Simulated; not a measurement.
Crystal: NaNiO2.

```
Ni Na O
1.0
     1.47259    0.85020    5.17285
    -1.47259    0.85020    5.17285
     0.00000   -1.70040    5.17285
Ni Na O
1 1 2
Direct
  0.00000 0.00000 0.00000
  0.50000 0.50000 0.50000
  0.73103 0.73103 0.73103
  0.26897 0.26897 0.26897
```

Measurements of this composition are mostly on another form, of space group No. 12.

Base run:

```yaml
Program: an electronic-structure code
Functional: PBEsol
Potentials_or_basis: built-in PAW
Cutoff: "420 eV (not typed: the program's choice for these potentials)"
k_mesh: 10 × 10 × 10
Occupations: fermi-dirac, width 0.05 eV
Spin: collinear spin, ferromagnetic start
Starting_moments: "[1.0, 0.0, 0.0, 0.0] μB"
Hubbard_terms: Ni d U = 2 eV
```

Its results: band gap on the k mesh none (metal or under the smearing width); pressure -0.3 GPa; net moment 1.00 μB per cell; site moments Ni +0.89; Na +0.01; O +0.03 μB; largest force 0.174 eV/Å.

Task: The run is repeated on the same cell with these changes: hubbard terms from Ni d U = 2 eV to Ni d U = 1 eV. What comes out?

Result: Band gap on the k mesh none (metal or under the smearing width); pressure -0.8 GPa; net moment 1.00 μB per cell; site moments Ni +0.81; Na +0.01; O +0.07 μB; largest force 0.252 eV/Å.

Caveats: the magnetic or orbital state may not be the lowest; a cell with one magnetic atom can't hold antiferromagnetic order, which such compounds often take; the PAW data sets come from PBE, with cores solved anew for the run's functional, which leaves a small shift of forces and pressure; the density of states is complete only up to the lowest level of the last band computed.

Of two timed runs behind this (inputs of 4 atoms), the shorter took 49 s of wall time and the longer 7.7 min, on 2 threads of Arm Neoverse N1. Launch command: `dft run input.yaml --threads 2 --pin off --max-ram 5632MiB --backend cpu --events-out ev --progress --plain --runs-dir out`. The hosts were shared with other jobs. The program was a development build.
